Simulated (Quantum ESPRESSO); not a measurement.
## TiS under changes of volume

One of the cells (14.870 Å³/atom); the others are scaled copies at fixed shape and fractional positions:

```xyz
2
Lattice="3.2672 0.0000 0.0000 -1.6336 2.8295 0.0000 0.0000 0.0000 3.2171" Properties=species:S:1:pos:R:3 pbc="T T T"
Ti    1.6336    0.9432    0.0000
S     0.0000    0.0000    1.6085
```

The cell comes from a database or a generator and needn't be the stable form of this composition.

* Program: Quantum ESPRESSO 7.5
* Functional: PBEsol
* Potentials or basis: GBRV 1.5 PBEsol
* Cutoff: 612 eV
* Density cutoff: 4898 eV
* k mesh: 9 × 9 × 8
* Occupations: fermi-dirac, width 0.05 eV
* Spin: no spin polarisation

```tsv
volume (Å³/atom)	energy over the lowest point (meV/atom)	pressure (GPa)
13.978	4.07	4.0
14.275	0.00	0.4
14.572	2.17	-2.7
14.870	9.92	-5.6
15.167	?	?
15.465	39.85	-10.4
15.762	61.03	-12.4
```

Problem. What does the run at 15.167 Å³/atom give?

Solution. Energy over the lowest point 22.65 meV/atom; pressure -8.1 GPa.

Worked out: A Birch-Murnaghan fit of order 3 (a polynomial in V^(-2/3)) to the other rows has its minimum at 14.32 Å³/atom with B0 = V·E''(V) = 159 GPa and B' = 4.3 at fixed shape and positions, which overstates the stiffness. It gives 22.63 meV/atom at 15.167 Å³/atom, against the run's 22.65, and -dE/dV = -8.1 GPa, against -8.1.

Energies are extrapolated to zero smearing.

Run times: 7 timed runs behind this (PBEsol single point; inputs of 2 atoms) needed 7.5 to 10 s of wall time each (median 9.5 s), on 2 MPI ranks of Arm Neoverse V1. Launch command: `OMP_NUM_THREADS=1 mpirun -n 2 pw.x -nk 2 -in pw.in > pw.out`. The hosts were shared, so the times are rough.
